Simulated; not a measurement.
**AgI: stiffness from a series of strains**

```yaml
crystal:
  lattice:
    - [4.58000, 0.00000, 0.00000]
    - [-2.29000, 3.96640, 0.00000]
    - [0.00000, 0.00000, 7.51000]
  atoms:
    - { symbol: Ag, position: [0.33333, 0.66667, 0.00000] }
    - { symbol: Ag, position: [0.66667, 0.33333, 0.50000] }
    - { symbol: I, position: [0.33333, 0.66667, 0.37500] }
    - { symbol: I, position: [0.66667, 0.33333, 0.87500] }
```

Atoms are numbered in the order listed.

The conventional cell has a = 4.580 Å, b = 4.580 Å, c = 7.510 Å, α = 90.00°, β = 90.00°, γ = 120.00°. Ag (atom 1) is surrounded by 4 I at 2.81 to 2.82 Å. Around I (atom 3) lie 4 Ag at 2.81 to 2.82 Å.

The cell is COD entry 1011050, as deposited and not checked against the literature; nothing was relaxed. It is an old determination, and later ones may differ.

Spin–orbit coupling is left out, though it moves levels of the heavy atoms by tenths of an eV or more.

These are results of an electronic-structure code, DFT, LDA, all-electron LAPW, scalar-relativistic, not measurements.

Sampling and basis: a Γ-centred 8×8×4 k mesh, Fermi–Dirac smearing of 0.02 eV, basis error target 1 meV/atom, no spin polarisation.

The strain is applied along the Cartesian axes of the cell as listed (the other components stay zero). Fractional coordinates are held (clamped ions).

σ is the change of stress from the unstrained cell, whose pressure is -2.24 GPa (positive in compression); in σ tension is positive, so slopes are stress–strain coefficients at that pressure.

Only quantities that a quadratic follows smoothly over the whole series are listed; rougher ones are left out.

```csv
εzz,σzz (GPa),σxx (GPa)
-0.0200,-1.40,-0.27
0.0000,0.00,0.00
0.0100,0.57,0.12
0.0200,1.07,0.23
```

Task: Fit the series and read off the stiffness at zero strain.

Result: Least-squares fits y = p0 + p1 x + p2 x² to the rows give σzz (GPa): p1 = 61.7, p2 = -410; σxx (GPa): p1 = 12.5, p2 = -50. So C33 = 62 GPa and C13 = 12 GPa, for these axes.

Task: One run, at εzz = -0.0100, is withheld. Predict its row.

Result: The fits give -0.66, -0.13; the run gave -0.65, -0.13.

Run times: 5 timed runs behind this (inputs of 4 atoms) took 1.9 to 3.4 min of wall time each (median 2 min), on one thread of Arm Neoverse V1. Launch command: `dft run input.yaml --threads 1 --pin off --max-ram 4096MiB --backend cpu --events-out ev --progress --plain --runs-dir out`. The hosts were shared, so the times are rough. The program was a development build.
